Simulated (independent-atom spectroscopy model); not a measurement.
## KY₂CuS₄: photoelectron survey

Material: KY₂CuS₄, density 3.77 g/cm³ (from a cell in the Crystallography Open Database). Simulated survey. Each area is atoms × Dirac-Hartree-Slater cross section × dipole angular factor (unpolarised light) × TPP-2M mean free path, with flat transmission and tabulated elemental binding energies, so there are no chemical shifts. The TPP-2M gap parameter is set to 0, which shortens the paths if the solid is an insulator. Listed are full shells bound by more than 14 eV, with kinetic energy above 150 eV and area above 1 % of the strongest (a doublet is listed only if both partners pass the cuts on binding and kinetic energy, and then whole if its stronger partner passes 1 %); Auger lines and the 2s levels of N, O and F are left out, and shallow levels are bands in real solids.

Input settings:

```yaml
task: "xps"
elements: ["K", "Y", "Cu", "S"]
counts: [1, 2, 1, 4]
density: 3.77   # g/cm^3
photon_energy: 1253.6   # eV
source_analyser_angle: 54.7   # deg
valence_electrons: 42
tpp_gap_parameter: 0.0   # eV
```

Conditions: photon energy 1253.6 eV, 54.7° between source and analyser.

```csv
binding energy (eV),assignment,relative intensity
18.3,K 3p,5.3
23.1,Y 4p3/2,15.4
24.4,Y 4p1/2,7.9
34.8,K 3s,3.7
43.8,Y 4s,8.0
75.1,Cu 3p3/2,21.6
77.3,Cu 3p1/2,11.2
122.5,Cu 3s,11.2
155.8,Y 3d5/2,98.8
157.7,Y 3d3/2,67.8
162.5,S 2p3/2,61.6
163.6,S 2p1/2,31.4
230.9,S 2s,65.6
294.6,K 2p3/2,32.5
297.3,K 2p1/2,16.6
298.8,Y 3p3/2,100.0
310.6,Y 3p1/2,50.4
378.6,K 2s,22.8
392.0,Y 3s,37.0
932.7,Cu 2p3/2,88.2
952.3,Cu 2p1/2,43.5
1096.7,Cu 2s,16.4
```
